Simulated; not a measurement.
**Ta2Ni: properties at the relaxed cell**

One table from this session's results is given with a row withheld; the runs are named, their logs left out.

Program: an electronic-structure code. Level of theory: DFT PBEsol, scalar-relativistic, plane waves, PAW. These are calculated values, not measurements.

### The system as given

It takes space group I4/mcm (No. 140, tetragonal). Conventional cell: a = 6.161 Å, b = 6.161 Å, c = 4.809 Å, α = 90.00°, β = 90.00°, γ = 90.00°. Around Ta (site symmetry m2m) lie 4 Ni at 2.61 Å and 3 Ta at 2.77 to 2.88 Å. Ni (site symmetry 422) has 2 Ni at 2.40 Å and 8 Ta at 2.61 Å in its first shell of neighbours.

As a file:

```cif
data_structure
_symmetry_space_group_name_H-M 'P 1'
_symmetry_Int_Tables_number 1
_cell_length_a 4.9763
_cell_length_b 4.9763
_cell_length_c 4.9763
_cell_angle_alpha 103.503
_cell_angle_beta 103.503
_cell_angle_gamma 122.208
_cell_volume 91.29
loop_
_atom_site_label
_atom_site_type_symbol
_atom_site_fract_x
_atom_site_fract_y
_atom_site_fract_z
_atom_site_occupancy
Ta1 Ta 0.15879 0.65879 0.81758 1
Ta2 Ta 0.65879 0.84121 0.50000 1
Ta3 Ta 0.84121 0.34121 0.18242 1
Ta4 Ta 0.34121 0.15879 0.50000 1
Ni1 Ni 0.75000 0.75000 0.00000 1
Ni2 Ni 0.25000 0.25000 0.00000 1
```

It is the result of an earlier relaxation at this level (volume 15.21 Å³/atom; gap on the mesh: none (metal)).

The first run:

File input.yaml:

```yaml
crystal:
  lattice:
    - [-3.0495907241, 3.0495907241, 2.3803820643]
    - [3.0495907241, -3.0495907241, 2.3803820643]
    - [3.0495907241, 3.0495907241, -2.3803820643]
  atoms:
    - { symbol: Ta, position: [0.1587898515, 0.6587898515, 0.817579703] }
    - { symbol: Ta, position: [0.6587898515, 0.8412101485, 0.5] }
    - { symbol: Ta, position: [0.8412101485, 0.3412101485, 0.182420297] }
    - { symbol: Ta, position: [0.3412101485, 0.1587898515, 0.5] }
    - { symbol: Ni, position: [0.75, 0.75, 0.0] }
    - { symbol: Ni, position: [0.25, 0.25, 0.0] }
basis:
  ecutwfc: 420
kpoints:
  mp_grid: { grid: [10, 10, 10] }
hamiltonian:
  xc: pbesol
scf:
  occupations: { method: gaussian, width: 0.1 }
output:
  forces: true
  stress: true
  eigenvalues: true
relax:
  adjacent_minimum: "off"
  f_tol: 0.01
  max_steps: 30
  cell: { stress_tol: 0.1, fix: [volume] }
```

Command:

```sh
> dft run input.yaml --threads 1 --pin off --max-ram 2560MiB --backend cpu --events-out ev --progress --plain --runs-dir out
```

Among the steps run: Point at V/V0 = 0.97; The cell scaled to 1.03 of its volume; Volume × 0.94; Point at V/V0 = 1.06; The cell scaled to 0.91 of its volume; Point at V/V0 = 1.10; Volume × 0.88.

One table of the session follows, with a row left open; its other results are not shown here.

It belongs to the step «Equation of state». 

| volume (Å³/atom) | energy above the lowest point (meV/atom) | pressure (GPa) |
| --- | --- | --- |
| 13.389 | 197.2 | 38.50 |
| 13.845 | 105.0 | 26.58 |
| 14.302 | 44.2 | 16.35 |
| 14.758 | 10.5 | 7.55 |
| 15.215 | 0.0 | -0.01 |
| 15.671 | 9.5 | -6.50 |
| 16.128 | ? | ? |
| 16.736 | 94.2 | -18.28 |

Q: Estimate the row for volume (Å³/atom) = 16.128 from the others.

Worked estimate for «energy above the lowest point (meV/atom)». A straight line through the neighbours (15.671, 9.5) and (16.736, 94.2) gives 9.5 + (94.2 − 9.5) × (16.128 − 15.671) / (16.736 − 15.671) = 45.8; a parabola fitted to 3 rows on both sides gives 35.1.

**Answer.** energy above the lowest point (meV/atom): 36.2; pressure (GPa): -12.07. In «energy above the lowest point (meV/atom)» the line misses by +9.6 and the parabola by -1.1.

To keep in mind: The final runs have no spin polarisation, so a magnetic state may lie lower.

Wall time of the runs with 6 atoms in the input, where recorded: PBEsol fixed-volume relaxation (7 runs), 1.9 to 2.4 min each; PBEsol cell relaxation, 3.4 min. They ran on one thread of Arm Neoverse V1. Each time covers all that its run computed. The hosts were shared, and the program was a development build.
